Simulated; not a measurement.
Wanted: the native input for a run.

- Task: band structure
- Functional: PBEsol
- Potentials or basis: all-electron LAPW, non-relativistic
- Cutoff: 262 eV (chosen from the basis error)
- Basis error allowed: 0.002 eV/atom
- k mesh: 7 × 7 × 4
- Occupations: fermi-dirac, width 0.05 eV
- Spin: no spin polarisation

CuI:

```xyz
4
Lattice="4.3100 0.0000 0.0000 -2.1550 3.7326 0.0000 0.0000 0.0000 7.0900" Properties=species:S:1:pos:R:3 pbc="T T T"
I     2.1550    1.2442    6.2747
I     0.0000    2.4884    2.7296
Cu    2.1550    1.2442    3.5450
Cu    0.0000    2.4884    0.0000
```

Measurements of this composition are mostly on another form, of space group No. 216.

The input as run:

input.yaml

```yaml
crystal:
  lattice:
    - [4.31, 0.0, 0.0]
    - [-2.155, 3.7325694903, 0.0]
    - [0.0, 0.0, 7.09]
  atoms:
    - { symbol: I, position: [0.6666666667, 0.3333333333, 0.885] }
    - { symbol: I, position: [0.3333333333, 0.6666666667, 0.385] }
    - { symbol: Cu, position: [0.6666666667, 0.3333333333, 0.5] }
    - { symbol: Cu, position: [0.3333333333, 0.6666666667, 0.0] }
kpoints:
  mp_grid: { grid: [7, 7, 4] }
  band_path:
    path:
      - [0.0, 0.0, 0.0]
      - [0.5, 0.0, 0.0]
      - [0.3333333333, 0.3333333333, 0.0]
      - [0.0, 0.0, 0.0]
      - [0.0, 0.0, 0.5]
      - [0.5, 0.0, 0.5]
      - [0.3333333333, 0.3333333333, 0.5]
      - [0.0, 0.0, 0.5]
    npoints: 6
scf:
  occupations: { method: fermi_dirac, width: 0.05 }
hamiltonian:
  xc: pbesol
  pseudopotentials:
    kind: all_electron
    lapw: { basis_error: 0.002 }
    relativity: none
output:
  forces: true
  stress: true
  eigenvalues: true
```

Potentials or basis: all-electron LAPW, non-relativistic.

Launch:

```console
$ dft run input.yaml --threads 2 --pin off --max-ram 8192MiB --backend cpu --events-out ev --progress --plain --runs-dir out
```

Results of the run:

| Item | Value |
| --- | --- |
| Pressure | -2.5 GPa |
| Largest force | 0.160 eV/Å |
| Band gap on the k mesh | 1.96 eV, direct |
| Band gap along the path | 1.96 eV, direct |

Caveat: relativity is left out, which matters for the heavier elements; spin-orbit coupling is left out, which moves the levels of the heavy elements.

Wall time 72 s on 2 threads of Intel(R) Xeon(R) Processor @ 2.50GHz (Skylake/Cascade Lake), on a shared host, peak memory 0.49 GiB.
